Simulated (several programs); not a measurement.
CaHI (P4/nmm) from semi-empirical methods to plane-wave DFT

A 6-atom cell of CaHI started from a crystallographic database with hydrogen sites as listed, relaxed with r2SCAN+rVV10 in the unnamed code, was computed with several methods. Space group P4/nmm (No. 129), tetragonal; conventional cell a = 4.002 Å, c = 8.764 Å, 23.40 Å³ an atom. Around Ca lie 4 H at 2.34 Å and 4 I at 3.24 Å; around H lie 4 Ca at 2.34 Å and 4 I at 3.43 Å; around I lie 4 Ca at 3.24 Å and 4 H at 3.43 Å. No spin polarisation and no zero-point or thermal motion.

```cif
data_structure
_symmetry_space_group_name_H-M 'P4/nmm:1'
_symmetry_Int_Tables_number 129
_cell_length_a 4.0024
_cell_length_b 4.0024
_cell_length_c 8.7645
_cell_angle_alpha 90.000
_cell_angle_beta 90.000
_cell_angle_gamma 90.000
_cell_volume 140.40
loop_
_atom_site_label
_atom_site_type_symbol
_atom_site_symmetry_multiplicity
_atom_site_Wyckoff_symbol
_atom_site_fract_x
_atom_site_fract_y
_atom_site_fract_z
_atom_site_occupancy
Ca1 Ca 2 c 0.00000 0.50000 0.13836 1
H1 H 2 a 0.00000 0.00000 0.00000 1
I1 I 2 c 0.00000 0.50000 0.68229 1
```

Gaps and times are for a single point on this cell; volume and bulk modulus come from each method's own relaxation or energy curve at fixed shape, which is too stiff where a cell has free coordinates or axes. Times are rough, from shared hosts (AMD EPYC 7R13 Processor; Arm Neoverse V1; NVIDIA H100 80GB HBM3), and each method has its own mesh and cell size. A double dagger marks a value from a curve with shape and coordinates held. PM6 (MOPAC), PM7 (MOPAC), GFN1-xTB (tblite) treat a cluster of cells at its zone centre, which samples few k points: where these miss a band edge, the gap comes out too large for that reason alone. Gaps from k meshes are read at a limited set of points (mesh, symmetry points, PBE's band edges), so each method's own least gap may be somewhat smaller. xTB and the PM methods were fitted mostly to molecules, and can miss a solid's gap by electronvolts. Minimal bases can be far off for gaps. Times of the plane-wave rungs are withheld (a dash), since they come from other jobs, hosts and meshes; the meshes of hybrids and Hartree-Fock don't converge their gaps to the digits shown. Curves at held shape can't give the bulk modulus of a layered or molecular crystal, so none is listed. GLLB-SC's gap includes the derivative discontinuity. d marks a direct gap, i an indirect one (no mark: not told apart), a dash a value that wasn't computed or didn't pass its checks.

| method | kind | gap (eV) | own volume (Å³/atom) | bulk modulus (GPa) | atoms computed | processor time |
| --- | --- | --- | --- | --- | --- | --- |
| PBE-D3(BJ) | semilocal | – | 22.74 | – | 6 | – |
| r2SCAN+rVV10 | semilocal | – | 23.40 | – | 6 | – |
| PBE-D4 | semilocal | – | 23.09 | – | 6 | – |
| light PBE (260 eV, its own mesh) | light plane-wave | 3.11 i | – | – | 6 | 1.8 s |
| PM7 (MOPAC) | semi-empirical | 8.22 | – | – | cluster | – |
| GFN1-xTB (tblite) | tight binding | 4.34 | 21.50‡ | – | cluster | – |
| PM6 (MOPAC) | semi-empirical | 6.06 | – | – | cluster | – |
| LDA | semilocal | 2.92 i | – | – | 6 | – |
| PBE/SZV (CP2K) | small basis | 1.13 i | – | – | 6 | – |
| PBE | semilocal | 3.16 i | – | – | 6 | – |
| PBE/DZVP (CP2K) | small basis | 3.11 i | 24.02‡ | – | 6 | – |
| r2SCAN | semilocal | 3.66 i | – | – | 6 | – |
| PBE+SOC | semilocal | 2.96 i | – | – | 6 | – |
| GLLB-SC (GPAW) | model potential | 5.61 | – | – | 6 | – |
| PBE0 | hybrid | 4.81 i | – | – | 6 | – |
| HSE06 | hybrid | 4.11 i | – | – | 6 | – |
| Hartree-Fock | exact exchange | 10.26 i | – | – | 6 | – |
| DDH-PBE0 | hybrid | 4.61 i | – | – | 6 | – |

Against HSE06 (4.11 eV) the nearest gap at the points sampled is that of GFN1-xTB (tblite) (+0.22 eV) and the farthest that of Hartree-Fock (+6.15 eV). HSE06 is only a yardstick of convenience: for gaps this wide it usually falls short of measured ones, so a larger value can be the better one.

Runs without a result: GFN2-xTB (tblite) (single point).

Only the rows marked +SOC include spin-orbit coupling.
